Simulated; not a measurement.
## What a change of settings does to a run on SrTl

The cell is COD entry 1540774, as deposited and not checked against the literature; nothing was relaxed. It is an old determination, and later ones may differ.

First run: DFT, PBE, all-electron LAPW, scalar-relativistic.

Command: `dft run input.yaml --threads 1 --pin off --max-ram 2048MiB --backend cpu --events-out ev --progress --plain --runs-dir out` The run took 15 s on 1 thread of Arm Neoverse V1 (shared host), peak memory 0.32 GiB.

```yaml
crystal:
  lattice:
    - [4.032, 0.0, 0.0]
    - [0.0, 4.032, 0.0]
    - [0.0, 0.0, 4.032]
  atoms:
    - { symbol: Sr, position: [0.0, 0.0, 0.0] }
    - { symbol: Tl, position: [0.5, 0.5, 0.5] }
kpoints:
  mp_grid: { grid: [8, 8, 8] }
scf:
  occupations: { method: fermi_dirac, width: 0.05 }
hamiltonian:
  xc: pbe
  pseudopotentials:
    kind: all_electron
    lapw: { basis_error: 0.0005 }
    dirac_shells: { Sr: ["3p"], Tl: ["4p", "4d"] }
output:
  forces: true
  stress: true
  eigenvalues: true
```

Result: converged; pressure 1.71 GPa; 9 SCF iterations.

Spin–orbit coupling is left out, though it moves levels of the heavy atoms by tenths of an eV or more.

The input is then changed:

```diff
@@ -8,7 +8,8 @@
     - { symbol: Tl, position: [0.5, 0.5, 0.5] }
 kpoints:
-  mp_grid: { grid: [8, 8, 8] }
+  mp_grid: { grid: [8, 8, 8], shift: [0.5, 0.5, 0.5] }
 scf:
   occupations: { method: fermi_dirac, width: 0.05 }
+  convergence: { dr2_threshold: 1.0e-11 }
 hamiltonian:
   xc: pbe
```

**Question.** Predict the outcome of the changed run.

**Answer.** It converged; energy at zero smearing +0.5 meV/atom from the first run; pressure 1.78 GPa; 13 SCF iterations.

The results part of its log:

```
SCF 1 converged in 13 iterations: F = -638463.404976 eV  dr2 = 4.91e-12
SCF converged after 13 iterations
Free energy (F): -638463.404976 eV
Harris-Foulkes:  -638463.404976 eV  (|F-HF|=2.33e-10)
Internal energy: -638463.396933 eV  (E = F + TS)
E sigma→0 (E₀):  -638463.400955 eV
Entropy (-TS):   -0.008042 eV (-4.021 meV/atom)
Fermi energy:    12.068454 eV
--- Per-component energies (eV) ---
  E_band       = -4524.996256
  E_kinetic    = 728079.094028
  E_xc         = -13257.119683
  E_electrostatic = -1353285.371278  (all electrons and nuclei)
  E_smearing   = -0.008042  (= −TS)
  E_closure    = 0.000000  (closes the sum)
  E_atoms      = -638458.728637  (free atoms, spherical and without spin; not in F)
  Σ components = -638463.404976   (vs F -638463.404976, Δ=0.00e0)
  Basis errors (estimates in eV, not in F): energy 1.3e-4 per atom: plane waves 1.2e-4 (6.1e-5 summed), levels above the bands 7.9e-54, relativity 6.1e-8, radial functions 1.6e-5, core shells 6.2e-8; eigenvalues (radial functions only) 3.6e-6; not estimated: angular momenta, meshes, grids; target (lapw.basis_error) 5.0e-4; muffin-tin radii Sr 1.648 Å, Tl 1.844 Å
--- Forces (eV/Å), atoms counted from 1 ---
  atom   1  Sr    -0.00000000     0.00000000    -0.00000000
  atom   2  Tl     0.00000000     0.00000000    -0.00000000
  max |Σ_I F_I| component: 2.63e-30 eV/Å
--- Stress (GPa, compression-positive) ---
        1.776832      -0.000000       0.000000
       -0.000000       1.776832       0.000000
        0.000000       0.000000       1.776832
  P = ⅓ Tr σ = 1.7768 GPa (17.768 kbar)
--- Band table (eV; the first three rows and the last of 20) ---
  k-point 0: bands = ["-238.6705", "-238.6705", "-238.6705", "-114.5046", "-110.6264", "-110.6264", "-110.6245", "-110.6245", "-110.6245", "-97.8041", "-97.8011", "-97.8011", "-97.8011", "-97.7988", "-97.7988", "-97.7988", "-59.7277", "-59.7277", "-59.7277", "-23.7022", "-5.6705", "-5.6666", "-5.6666", "0.6332", "0.6332", "0.7400", "0.7400", "0.7436", "4.3323", "13.1688", "13.1688", "14.0431", "15.0954", "15.0954", "16.9572", "17.2186", "17.2186"]
  k-point 1: bands = ["-238.6705", "-238.6705", "-238.6705", "-114.5046", "-110.6264", "-110.6264", "-110.6245", "-110.6245", "-110.6245", "-97.8041", "-97.8011", "-97.8011", "-97.8011", "-97.7988", "-97.7988", "-97.7988", "-59.7278", "-59.7277", "-59.7277", "-23.6991", "-5.7310", "-5.6644", "-5.6629", "0.6375", "0.6761", "0.7320", "0.7339", "0.7444", "4.6299", "11.9680", "13.2579", "13.8536", "14.5941", "15.4639", "16.8729", "17.5666", "17.9219"]
  k-point 2: bands = ["-238.6705", "-238.6705", "-238.6705", "-114.5046", "-110.6264", "-110.6263", "-110.6245", "-110.6245", "-110.6245", "-97.8041", "-97.8011", "-97.8011", "-97.8011", "-97.7988", "-97.7988", "-97.7988", "-59.7279", "-59.7277", "-59.7277", "-23.6948", "-5.8175", "-5.6581", "-5.6577", "0.6435", "0.7206", "0.7253", "0.7364", "0.7458", "5.1530", "10.4464", "13.3974", "13.8801", "14.0985", "16.1305", "16.9168", "18.1956", "18.9079"]
  k-point 19: bands = ["-238.6705", "-238.6705", "-238.6705", "-114.5046", "-110.6263", "-110.6263", "-110.6245", "-110.6245", "-110.6245", "-97.8041", "-97.8011", "-97.8011", "-97.8011", "-97.7988", "-97.7988", "-97.7988", "-59.7280", "-59.7280", "-59.7280", "-23.6722", "-5.8185", "-5.8185", "-5.8180", "0.6789", "0.6877", "0.6877", "0.8652", "0.8652", "7.1880", "10.7579", "10.7579", "11.0620", "15.9256", "16.1786", "16.1786", "18.7759", "18.7759"]
```
